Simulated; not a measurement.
**Stress against strain in CdTe**

```xyz
6
Lattice="4.6247 0.0000 0.0000 -2.3123 4.0051 0.0000 0.0000 0.0000 10.5000" Properties=species:S:1:pos:R:3 pbc="T T T"
Cd   -1.1414    1.9770    7.0000
Cd    1.1709    2.0281    0.0000
Cd    2.2829    0.0000    3.5000
Te   -1.1495    1.9910    1.7500
Te    1.1628    2.0141    5.2500
Te    2.2990    0.0000    8.7500
```

Atoms are numbered in the order listed.

Conventional cell: a = 4.625 Å, b = 4.625 Å, c = 10.500 Å, α = 90.00°, β = 90.00°, γ = 120.00°. Cd (atom 1) has 4 Te at 2.89 to 2.91 Å as nearest neighbours. Te (atom 4) has 4 Cd at 2.89 to 2.91 Å as nearest neighbours.

Structure from Materials Project entry mp-1492 (possibly hypothetical), not relaxed further.

Spin–orbit coupling is left out, though it moves levels of the heavy atoms by tenths of an eV or more.

All numbers below come from an electronic-structure code, DFT, PBEsol, all-electron LAPW, scalar-relativistic.

The runs use a Γ-centred 9×9×4 k mesh, Fermi–Dirac smearing of 0.03 eV, basis error target 0.5 meV/atom, no spin polarisation.

The strain is applied along the Cartesian axes of the cell as listed (γ is the engineering shear, twice εxy = εyz = εzx). Fractional coordinates are held (clamped ions).

σ is the change of stress from the unstrained cell, whose pressure is -2.67 GPa (positive in compression); in σ tension is positive, so slopes are stress–strain coefficients at that pressure. In a metal the k mesh adds noise.

Only quantities that a quadratic follows smoothly over the whole series are listed; rougher ones are left out.

```tsv
γ	σxy (GPa)	σyz (GPa)
-0.0300	-0.66	-0.80
-0.0200	-0.43	-0.52
-0.0100	-0.21	-0.25
0.0000	0.00	0.00
0.0100	0.20	0.24
0.0300	0.57	0.70
```

Q: Fit the series and read off the stiffness at zero strain.

A: Least-squares fits y = p0 + p1 x + p2 x² to the rows give σxy (GPa): p1 = 20.5, p2 = -50; σyz (GPa): p1 = 24.9, p2 = -56.

Q: One run, at γ = 0.0200, is withheld. Predict its row.

A: The fits give 0.39, 0.48; the run gave 0.39, 0.48.

Cost: 7 timed runs behind this (inputs of 6 atoms) took 1.8 to 15 min of wall time each (median 13 min), on 2 threads of various Arm Neoverse and Intel Xeon processors. Launch command: `dft run input.yaml --threads 2 --pin off --max-ram 8192MiB --backend cpu --events-out ev --progress --plain --runs-dir out`. The hosts were shared with other jobs. The program was a development build.
